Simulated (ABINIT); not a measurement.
# NbIr in ABINIT: relaxation of the atoms with PBE

Aim: the relaxation of the atoms of NbIr with PBE.

Everything below comes from runs of ABINIT 10.8.3 (patched build). Logs are shortened: lines on timing, memory, paths and dates and some standing lists are left out, and cuts for length are marked. The log counts tension as positive stress, the text compression.

### 1 The slab as given

The cell holds a slab with vacuum, 6 atoms: a = 2.848 Å, b = 2.848 Å, c = 24.657 Å, α = 90.00°, β = 90.00°, γ = 90.00°.

### 2 Relaxation of the atoms, PBE

File run.abi:

```
# Pseudopotentials
pp_dirpath "./"
pseudos "Nb.GGA_PBE-JTH.xml, Ir.GGA_PBE-JTH.xml"

# Structure
acell 3*1.0
rprim
     5.3819400029     0.0000000000     0.0000000000
     0.0000000000     5.3819400029     0.0000000000
     0.0000000000     0.0000000000    46.5959219180
ntypat 2
znucl 41 77
natom 6
typat 1 2 1 2 1 2
xred
     0.5000000000     0.5000000000     0.3041670891
     0.0000000000     0.0000000000     0.3825002535
     0.5000000000     0.5000000000     0.4608334178
     0.0000000000     0.0000000000     0.5391665822
     0.5000000000     0.5000000000     0.6174997465
     0.0000000000     0.0000000000     0.6958329109
chkprim 0
chksymtnons 0
tolsym 1.0e-6

# Plane-wave basis
ecut 435.382180 eV
pawecutdg 32.0
pawxcdev 0
pawovlp -1

# k points
kptopt 1
ngkpt 9 9 1
nshiftk 1
shiftk 0.0 0.0 0.0

# Exchange and correlation
ixc 11

# Bands and occupations
nband 51
occopt 3
tsmear 0.05 eV

# SCF cycle
nstep 120
tolvrs 1.0e-9

# Output
iomode 3
prtwf 0
prtden 0
prteig 0
prtebands 0
enunit 1

# Relaxation
ionmov 2
ntime 60
tolmxf 0.0005
natfix 3
iatfix 1 2 3
```

Potentials or basis: JTH PAW PBE v2.0.

The run is started by

```console
mpirun --bind-to none -np 4 abinit run.abi > log 2>&1
```

run.abo:

```text
.Version 10.8.3 of ABINIT
 Symmetries : space group P4 m m (# 99); Bravais tP (primitive tetrag.)
================================================================================
 Values of the parameters that define the memory need of the present run
     intxc =       0    ionmov =       2      iscf =      17    lmnmax =      18
     lnmax =       6     mgfft =     180  mpssoang =       3    mqgrid =   11866
     natom =       6  nloc_mem =       2    nspden =       1   nspinor =       1
    nsppol =       1      nsym =       8    n1xccc =       1    ntypat =       2
    occopt =       3   xclevel =       2
       mpw =        4154          nfft =       72000          nkpt =          15
Pmy_natom=         2
 PAW method is used; the additional fine FFT grid is defined by:
   mgfftf=       240    nfftf =    216000
================================================================================
================================================================================

--------------------------------------------------------------------------------
------------- Echo of variables that govern the present computation ------------
--------------------------------------------------------------------------------
 -outvars: echo values of preprocessed input variables --------
            acell      1.0000000000E+00  1.0000000000E+00  1.0000000000E+00 Bohr
              amu      9.29063800E+01  1.92220000E+02
          chkprim           0
      chksymtnons           0
             ecut      1.60000000E+01 Hartree
           enunit           1
           iatfix        1    2    3
           ionmov           2
              ixc          11
         kptrlatt        9    0    0      0    9    0      0    0    1
          kptrlen      4.84374600E+01
           natfix           3
            natom           6
            nband          51
            ngfft          20      20     180
          ngfftdg          30      30     240
             nkpt          15
            nstep         120
             nsym           8
            ntime          60
           ntypat           2
           occopt           3
        pawecutdg      3.20000000E+01 Hartree
          pawovlp     -1.0000000000E+00
         pawxcdev           0
           prtden           0
        prtebands           0
           prteig           0
            prtwf           0
            rprim      5.3819400029E+00  0.0000000000E+00  0.0000000000E+00
                       0.0000000000E+00  5.3819400029E+00  0.0000000000E+00
                       0.0000000000E+00  0.0000000000E+00  4.6595921918E+01
          spgroup          99
           tolmxf      5.00000000E-04
           tolsym      1.00000000E-06
           tolvrs      1.00000000E-09
           tsmear      1.83746611E-03 Hartree
            typat      1  2  1  2  1  2
           useylm           1
           xangst      1.4239999990E+00  1.4239999990E+00  7.4999999944E+00
                       0.0000000000E+00  0.0000000000E+00  9.4314999943E+00
                       1.4239999990E+00  1.4239999990E+00  1.1362999992E+01
                       0.0000000000E+00  0.0000000000E+00  1.3294499992E+01
                       1.4239999990E+00  1.4239999990E+00  1.5225999989E+01
                       0.0000000000E+00  0.0000000000E+00  1.7157499989E+01
            xcart      2.6909700015E+00  2.6909700015E+00  1.4172945934E+01
                       0.0000000000E+00  0.0000000000E+00  1.7822951946E+01
                       2.6909700015E+00  2.6909700015E+00  2.1472957953E+01
                       0.0000000000E+00  0.0000000000E+00  2.5122963965E+01
                       2.6909700015E+00  2.6909700015E+00  2.8772969972E+01
                       0.0000000000E+00  0.0000000000E+00  3.2422975984E+01
             xred      5.0000000000E-01  5.0000000000E-01  3.0416708910E-01
                       0.0000000000E+00  0.0000000000E+00  3.8250025350E-01
                       5.0000000000E-01  5.0000000000E-01  4.6083341780E-01
                       0.0000000000E+00  0.0000000000E+00  5.3916658220E-01
                       5.0000000000E-01  5.0000000000E-01  6.1749974650E-01
                       0.0000000000E+00  0.0000000000E+00  6.9583291090E-01
            znucl       41.00000   77.00000

================================================================================

 chkinp: Checking input parameters for consistency.

================================================================================
== DATASET  1 ==================================================================

--- !DatasetInfo
iteration_state: {dtset: 1, }
dimensions: {natom: 6, nkpt: 15, mband: 51, nsppol: 1, nspinor: 1, nspden: 1, mpw: 4154, }
cutoff_energies: {ecut:  16.0, pawecutdg:  32.0, }
[... 1710 lines left out ...]
    4       0.000000000000      0.000000000000      0.000802661250
    5       0.000000000000      0.000000000000     -0.008515572397
    6       0.000000000000      0.000000000000      0.006388151434

 cartesian coordinates (angstrom) at end:
    1      1.42399999902490     1.42399999902490     7.49999999440162
    2      0.00000000000000     0.00000000000000     9.43149999428592
    3      1.42399999902490     1.42399999902490    11.36299999170448
    4      0.00000000000000     0.00000000000000    13.33165062117276
    5      1.42399999902490     1.42399999902490    15.29473906322889
    6      0.00000000000000     0.00000000000000    17.11775779922196

 cartesian forces (hartree/bohr) at end:
    1     -0.00000000000000    -0.00000000000000     0.00408714527830
    2     -0.00000000000000    -0.00000000000000    -0.00950116008606
    3     -0.00000000000000    -0.00000000000000     0.00541918540807
    4     -0.00000000000000    -0.00000000000000    -0.00002842646730
    5     -0.00000000000000    -0.00000000000000     0.00017155312884
    6     -0.00000000000000    -0.00000000000000    -0.00014829726186
 frms,max,avg= 7.6180063E-05 1.7155313E-04   0.000E+00  0.000E+00  1.120E-05 h/b

 cartesian forces (eV/Angstrom) at end:
    1     -0.00000000000000    -0.00000000000000     0.21016946042864
    2     -0.00000000000000    -0.00000000000000    -0.48856929537988
    3     -0.00000000000000    -0.00000000000000     0.27866571790952
    4     -0.00000000000000    -0.00000000000000    -0.00146174772048
    5     -0.00000000000000    -0.00000000000000     0.00882161657307
    6     -0.00000000000000    -0.00000000000000    -0.00762575181088
 frms,max,avg= 3.9173363E-03 8.8216166E-03   0.000E+00  0.000E+00  5.760E-04 e/A
 length scales=  1.000000000000  1.000000000000  1.000000000000 bohr
              =  0.529177210544  0.529177210544  0.529177210544 angstroms
 Fermi (or HOMO) energy (eV) =   4.63408   Average Vxc (eV)=  -6.98227
 Eigenvalues (   eV  ) for nkpt=  15  k points:
 kpt#   1, nband= 51, wtk=  0.01235, kpt=  0.0000  0.0000  0.0000 (reduced coord)
 -50.44250  -50.29459  -50.19640  -44.50205  -44.28881  -44.28881  -44.17992  -44.02065
 -44.02065  -43.83839  -43.72861  -43.72861  -26.62689  -26.40615  -26.32642  -25.93807
 -25.93807  -25.86761  -25.86761  -25.74884  -25.74884   -3.49918   -2.70856   -1.63650
  -1.00974   -0.68798   -0.53260   -0.37420    0.13384    0.20166    2.33285    2.55132
   2.55132    2.94139    2.94559    2.95805    2.95805    3.45793    3.65658    3.65658
   4.11166    4.36745    4.48161    4.64464    4.94162    5.54829    6.05932    6.76155
   6.76155    6.98477    7.69114
 prteigrs : prtvol=0 or 1, do not print more k-points.

--- !EnergyTerms
iteration_state     : {dtset: 1, itime: 12, icycle: 1, }
comment             : Components of total free energy in Hartree
kinetic             :  6.83340397641106E+01
hartree             :  1.72183352599596E+03
xc                  : -3.05970610427131E+01
Ewald energy        :  1.35221275243523E+03
psp_core            :  9.46951724475813E+00
local_psp           : -3.59077592895371E+03
PAW spherical_terms :  6.57837686788116E+01
internal            : -4.03739385877557E+02
'-kT*entropy'       : -2.29583876945899E-03
total_energy        : -4.03741681716326E+02
total_energy_eV     : -1.09863708447849E+04
...

--- !EnergyTermsDC
iteration_state     : {dtset: 1, itime: 12, icycle: 1, }
comment             : '"Double-counting" decomposition of free energy'
band_energy         : -5.49520726905505E+01
Ewald energy        :  1.35221275243523E+03
psp_core            :  9.46951724475813E+00
xc_dc               : -1.71590625040167E+03
PAW spherical_terms :  5.43663202711081E+00
internal            : -4.03739421385124E+02
'-kT*entropy'       : -2.29583876945899E-03
total_energy_dc     : -4.03741717223893E+02
total_energy_dc_eV  : -1.09863718109950E+04
...

--- !EnergyTermsWithPAWCore
iteration_state     : {dtset: 1, itime: 12, icycle: 1, }
comment             : 'Components of total free energy, including PAW core contributions'
Total energy        : -6.49436307209223E+04
Total energy DC     : -6.49436307564299E+04
Total energy (eV)   : -1.76720621976337E+06
Total energy DC (eV): -1.76720622072958E+06
...

 rms coord change=  8.3797E-04   atom, delta coord (reduced):
     1        0.000000000000      0.000000000000      0.000000000000
     2        0.000000000000      0.000000000000      0.000000000000
     3        0.000000000000      0.000000000000      0.000000000000
     4        0.000000000000      0.000000000000      0.001506666516
     5        0.000000000000      0.000000000000      0.002787755217
     6        0.000000000000      0.000000000000     -0.001611768821

 Cartesian components of stress tensor (hartree/bohr^3)
  sigma(1 1)=  4.38032785E-05  sigma(3 2)=  0.00000000E+00
  sigma(2 2)=  4.38032785E-05  sigma(3 1)=  0.00000000E+00
  sigma(3 3)=  4.71580644E-06  sigma(2 1)=  0.00000000E+00

-Cartesian components of stress tensor (GPa)         [Pressure= -9.0541E-01 GPa]
- sigma(1 1)=  1.28873695E+00  sigma(3 2)=  0.00000000E+00
- sigma(2 2)=  1.28873695E+00  sigma(3 1)=  0.00000000E+00
- sigma(3 3)=  1.38743815E-01  sigma(2 1)=  0.00000000E+00

== END DATASET(S) ==============================================================
================================================================================

 -outvars: echo values of variables after computation  --------
            acell      1.0000000000E+00  1.0000000000E+00  1.0000000000E+00 Bohr
           etotal     -4.0374171722E+02
            fcart     -0.0000000000E+00 -0.0000000000E+00  4.0871452783E-03
                      -0.0000000000E+00 -0.0000000000E+00 -9.5011600861E-03
                      -0.0000000000E+00 -0.0000000000E+00  5.4191854081E-03
                      -0.0000000000E+00 -0.0000000000E+00 -2.8426467298E-05
                      -0.0000000000E+00 -0.0000000000E+00  1.7155312884E-04
                      -0.0000000000E+00 -0.0000000000E+00 -1.4829726186E-04
            rprim      5.3819400029E+00  0.0000000000E+00  0.0000000000E+00
                       0.0000000000E+00  5.3819400029E+00  0.0000000000E+00
                       0.0000000000E+00  0.0000000000E+00  4.6595921918E+01
           strten      4.3803278499E-05  4.3803278499E-05  4.7158064364E-06
                       0.0000000000E+00  0.0000000000E+00  0.0000000000E+00
           xangst      1.4239999990E+00  1.4239999990E+00  7.4999999944E+00
                       0.0000000000E+00  0.0000000000E+00  9.4314999943E+00
                       1.4239999990E+00  1.4239999990E+00  1.1362999992E+01
                       0.0000000000E+00  0.0000000000E+00  1.3331650621E+01
                       1.4239999990E+00  1.4239999990E+00  1.5294739063E+01
                       0.0000000000E+00  0.0000000000E+00  1.7117757799E+01
             xred      5.0000000000E-01  5.0000000000E-01  3.0416708910E-01
                       0.0000000000E+00  0.0000000000E+00  3.8250025350E-01
                       5.0000000000E-01  5.0000000000E-01  4.6083341780E-01
                       0.0000000000E+00  0.0000000000E+00  5.4067324872E-01
                       5.0000000000E-01  5.0000000000E-01  6.2028750172E-01
                       0.0000000000E+00  0.0000000000E+00  6.9422114208E-01
 Calculation completed.
```

Run time: 23 min. Hardware: 4 MPI ranks of Arm Neoverse V2, shared host; peak memory 0.64 GiB.

Results:

* Free energy: -10986.3718 eV
* Energy gained by relaxing: 9.6 meV/atom
* Ionic steps: 12
* Band gap on the k mesh: none (metal or under the smearing width)
* Valence electrons inside the program's atomic spheres: Nb 10.12, 10.18, 10.17; Ir 13.58, 13.57, 13.46

The path:
```tsv
step	energy change (eV)	largest force (eV/Å)	pressure (GPa)
1	0.0000	1.1191	-1.39
2	-0.0197	0.8841	-1.26
3	-0.0550	0.5099	-0.70
4	-0.0556	0.5066	-0.74
5	-0.0573	0.4931	-0.70
6	-0.0575	0.4924	-0.60
7	-0.0575	0.4930	-0.61
8	-0.0575	0.4932	-0.63
9	-0.0576	0.4934	-0.66
10	-0.0577	0.4925	-0.71
11	-0.0578	0.4903	-0.79
12	-0.0578	0.4886	-0.91
```

Final structure:
```
CELL_PARAMETERS angstrom
2.84800 0.00000 0.00000
0.00000 2.84800 0.00000
0.00000 0.00000 24.65750
ATOMIC_POSITIONS crystal
Nb 0.50000 0.50000 0.30417
Ir 0.00000 0.00000 0.38250
Nb 0.50000 0.50000 0.46083
Ir 0.00000 0.00000 0.54067
Nb 0.50000 0.50000 0.62029
Ir 0.00000 0.00000 0.69422
```

Levels at points of the mesh, in eV from the Fermi level:
```csv
k point,band 39,band 40,band 41,band 42,band 43,band 44,band 45,band 46,band 47,band 48
"(0.00, 0.00, 0.00)",-0.98,-0.98,-0.52,-0.27,-0.15,0.01,0.31,0.91,1.43,2.13
```

Caveat: the slab has no dipole correction, so unlike faces share one vacuum level. The run has no spin-orbit coupling, so splittings on Ir are missing.
